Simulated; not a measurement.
Level of theory: DFT PBE, scalar-relativistic, plane waves, PAW. Settings: cutoff 420 eV, Γ-centred meshes no coarser than 0.19 Å⁻¹ for metals and 0.3 Å⁻¹ for insulators (2π included), Gaussian smearing.

These are static lattice energies at zero pressure. Larger cells and other orderings weren't all tried, so the list isn't exhaustive. For metals, differences of a few meV/atom aren't resolved. Magnetic atoms first started from parallel or listed moments, and other orders weren't tried. The functional can misorder magnetic and non-magnetic phases.

4 distinct structures were compared, and only named types are asked about.

Question: Which is lower for Co₂Ge, the Ni2In or the cotunnite structure, and by how much?

Answer: The cotunnite structure, by 55 meV/atom. It takes 11.6 Å³/atom against 11.6.

Question: Which is lower for Co₂Ge, the cubic Laves (C15) or the cotunnite structure, and by how much?

Answer: The cotunnite structure, by 372 meV/atom. It takes 11.6 Å³/atom against 12.6.

Question: Which is lower for Co₂Ge, the Ni2In or the cubic Laves (C15) structure, and by how much?

Answer: The Ni2In structure, by 317 meV/atom. It takes 11.6 Å³/atom against 12.6.

Timing: 7 of the runs behind this (PBE cell relaxation; inputs of 2 to 12 atoms) needed 31 s to 8.9 min of wall time each (median 91 s), on 1 to 4 threads of various AMD EPYC, Arm Neoverse and Intel Xeon processors (where recorded). Some hosts were shared, so the times are rough. The program was a development build.
